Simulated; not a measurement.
# Could NbAs2 exist in this structure?

Plane-wave DFT with scalar-relativistic PAW potentials. The crystal relaxes under PBE to C2/m with a = 9.435 Å, b = 3.411 Å, c = 7.868 Å, β = 119.4°, 18.38 Å³/atom. No spin polarisation.

```xyz
6
Lattice="4.7174 -1.7053 -0.0015 4.7174 1.7053 -0.0015 -3.8604 0.0000 6.8556" Properties=species:S:1:pos:R:3 pbc="T T T"
Nb    0.7238    0.0000    1.3420
Nb    4.8506    0.0000    5.5106
As    3.4105    0.0000    0.7311
As    2.1639    0.0000    6.1215
As    6.2803    0.0000    3.2298
As   -0.7059    0.0000    3.6228
```

Q: Test it against the elements, against displacements at the zone centre and against strain.

A:
- Energy over the elements: -0.538 eV/atom (PBE, standard states in the same functional, gases uncorrected)
- Optical modes at Γ: all 15 real, 131 to 292 cm⁻¹ (PBEsol, no gap at this level, so no LO-TO term)
- Least eigenvalue of the elastic tensor: 77 GPa (PBEsol, smearing 0.15 eV on a cell relaxed with it; where the run has no gap this value hangs on mesh and smearing)

It passes all three tests. So it is a local minimum against everything tried and bound against the elements. Modes at other wave vectors, other structures and decomposition into other compounds weren't tested here. The modes and the tensor belong to cells relaxed at their own level (17.71 Å³/atom for the tensor), not to the cell shown; modes and shear constants soften as a cell grows, so the larger cell shown may fail a test that the smaller one passes.

Time and hardware: 6 of the runs behind this needed 1 s to 27 min of wall time each (median 11 s), on 1 to 4 threads of Intel Xeon 6975P-C (Granite Rapids), where recorded. For example: PBEsol phonon run, 7 min on 2 threads; PBEsol elastic-constant run (6 atoms), 27 min on 2 threads. Each time covers all that its run computed. Some hosts were shared, so the times are rough. The program was a development build.
